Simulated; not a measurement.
ZrW2: do energies and stresses tell the same story?

Level of theory: DFT r2SCAN, scalar-relativistic, plane waves, PAW.

Cutoff 500 eV; k points 8×8×8 on the computed 6-atom cell (Γ-centred); Gaussian smearing, width 0.10 eV; no spin polarisation.

Relaxed cell: Fd-3m, a = 7.630 Å, b = 7.630 Å, c = 7.630 Å, α = 90.00°, β = 90.00°, γ = 90.00°, 6 atoms in the primitive cell. Whether it is the stable form of this composition wasn't checked.

Energies at zero smearing and pressures from the stress tensor, at volumes with shape and atoms relaxed:
```csv
V (Å³/atom),E − E(first) (meV/atom),P (GPa)
17.400,0.00,15.35
17.955,-38.54,7.11
18.510,-50.55,-0.02
19.066,-39.54,-6.23
19.621,-8.41,-11.62
```

Problem. Check P = −dE/dV between neighbouring volumes, and get the bulk modulus from the pressures alone.

Solution. With 1 eV/Å³ = 160.2 GPa:
```
middle V (Å³/atom)  −ΔE/ΔV (GPa) mean P (GPa)
            17.677        11.119        11.231
            18.233         3.466         3.544
            18.788        -3.177        -3.126
            19.343        -8.981        -8.924
```

The two differ by 0.11 GPa at most. The mean of two end pressures misses the average over a step by about ΔV² P″/12, up to 0.10 GPa here; with that taken off 0.02 GPa remains. Around V = 18.510 Å³/atom, the two neighbours give B = −V ΔP/ΔV = 18.510 × 13.34 / 1.111 = 222.4 GPa, against B0 = 221.5 GPa from the Birch–Murnaghan fit of the energies.

Spin–orbit coupling is left out, which can shift energies with elements as heavy as these.

Cost: 6 runs of about 4.5 core-minutes in all, on Arm Neoverse V2 (shared hosts).